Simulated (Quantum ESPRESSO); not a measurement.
## InP in Quantum ESPRESSO: the effect of exact exchange

Crystal: InP.

```
CELL_PARAMETERS angstrom
4.16811 0.00000 0.00000
-2.08406 3.60969 0.00000
0.00000 0.00000 6.83999
ATOMIC_POSITIONS crystal
In 0.33333 0.66667 0.00020
In 0.66667 0.33333 0.50020
P 0.33333 0.66667 0.37480
P 0.66667 0.33333 0.87480
```

Measurements of this composition are mostly on another form, of space group No. 216.

Alike in all runs:

| Quantity | Value |
| --- | --- |
| Program | Quantum ESPRESSO 7.5 |
| Task | single point |
| Functional | r2SCAN-X |
| Potentials or basis | SG15 PBE 1.2 |
| Cutoff | 952 eV |
| Density cutoff | 3810 eV |
| k mesh | 2 × 2 × 1 |
| Occupations | fixed |
| Spin | no spin polarisation |

| exact exchange | gap on the mesh (eV) |
| --- | --- |
| 0.05 | 0.96 |
| 0.1 | 1.27 |
| 0.15 | ? |
| 0.25 | 2.20 |
| 0.35 | 2.79 |
| 0.5 | 3.69 |

Problem. What does the run with exact exchange 0.15 give?

Solution. gap on the mesh 1.58 eV.

Worked out: A straight line through the other rows of the gap on the mesh, of slope 6.07 eV per unit of exact exchange, gives 1.58 eV, against the run's 1.58.

Caveats: all runs use coarse meshes; the mesh is coarse for exact exchange, which widens gaps; spin-orbit coupling is left out, which moves the levels of the heavy elements.

Runs at the PBE level aren't shown here.

Timing: 6 timed runs behind this (r2SCAN-X single point; inputs of 4 atoms) took 71 s to 1.9 min of wall time each (median 81 s), on 2 MPI ranks of Arm Neoverse V1. Launch command of the longest: `OMP_NUM_THREADS=1 mpirun -n 2 pw.x -in pw.in > pw.out`. The hosts were shared with other jobs, which can slow a run.
